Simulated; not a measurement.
## TiB: energy along a strain

TiB, F-43m, a = 4.202 Å (as given, not relaxed at this level: 121.1 GPa). The structure is a COD entry; whether it is the stable form wasn't checked. The program: r2SCAN, PAW, 500 eV, Γ-centred 20×20×20 mesh on 2 atoms, Gaussian smearing 0.15 eV; no spin polarisation. Cell vectors (Å): 0.000 2.101 2.101; 2.101 0.000 2.101; 2.101 2.101 0.000. The cell is strained by x per cent times the pattern (0 0 0 0 1 0) in the order xx yy zz yz xz xy (engineering shears), with fractional coordinates held. y is the free energy over the start, V0 = 9.274 Å³/atom. Symmetry makes y even in x.

```
x (%) y (meV/atom)
-6.00         35.42
-3.00          8.86
 0.00          0.00
 0.75          0.56
 1.50          2.22
 2.25          4.99
 3.75         13.85
 4.50             ?
 5.25         27.13
```

Q: Fit y = c2 x² + c4 x⁴ to the other rows, get the stiffness along the pattern, and predict the missing energy.

A: Least squares on the rows shown. y = 0.98542 x² − 4.1929×10⁻⁵ x⁴. The clamped-ion stiffness p·C·p = 2 × 9.854 eV × 160.2 / 9.274 Å³ = 340 GPa, which is C55 in these axes (C44 of the cubic crystal) (second derivative at the start, which stands under stress). At x = 4.50 the fit asked for gives 19.94 meV/atom. The run gave 19.93 meV/atom, so the fit is 0.01 meV/atom too high, a small miss on the scale of the series.

Time and hardware: 9 of the runs behind this (r2SCAN single point; inputs of 2 atoms) took 20 to 31 s of wall time each (median 27 s), on one thread of Arm Neoverse V1 or Intel Xeon 6975P-C (Granite Rapids). Launch command: `dft run input.yaml --threads 1 --pin off --max-ram 2560MiB --backend cpu --events-out ev --progress --plain --runs-dir out`. The hosts were shared, and the program was a development build.
